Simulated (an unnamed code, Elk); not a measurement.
**Changing the Hamiltonian for Se**

```
Se
1.0
     4.36620    0.00000    0.00000
    -2.18310    3.78124    0.00000
     0.00000    0.00000    4.95360
Se
3
Cartesian
  0.9841 0.0000 1.6512
  -0.4921 0.8523 3.3024
  1.6910 2.9289 0.0000
```

Atom numbers follow the list: Se1, Se2, Se3.

The cell is COD entry 9012501, as deposited and not checked against the literature; nothing was relaxed.

The calculation used DFT, PBE, all-electron APW+lo, Dirac cores, scalar-relativistic bands (Elk 11.2.3 with local patches).

Sampling and basis: a Γ-centred 6×6×5 k mesh, Fermi–Dirac smearing of 0.0272 eV, R·Kmax = 8 on the mean sphere radius, lmax = 10, no spin polarisation; the unnamed code's LAPW agrees with Elk's plain run of this crystal within 0.15 eV in the gap (where the two part, Elk's levels and gaps are left out).

Sphere radii are held at Se 2.06 bohr in all runs.

```tsv
run	gap on the k mesh (eV)	sphere charge Se1 (e)
base (PBE)	?	31.373
spin-orbit coupling on	?	31.374
TB-mBJ exchange potential	?	31.357
```

Task: Fill in "gap on the k mesh (eV)" for the row "base (PBE)".

Result: 1.31.

Task: What belongs in the row "spin-orbit coupling on", column "gap on the k mesh (eV)"?

Result: 1.18.

Task: What belongs in the row "TB-mBJ exchange potential", column "gap on the k mesh (eV)"?

Result: 1.77.

TB-mBJ is a potential without an energy functional, made for band gaps.

Wall time of the runs with 3 atoms in the input: unnamed code, 44 s. They ran on one thread of Arm Neoverse N1 (where recorded). Some hosts were shared, so the times are rough. The unnamed code was a development build.
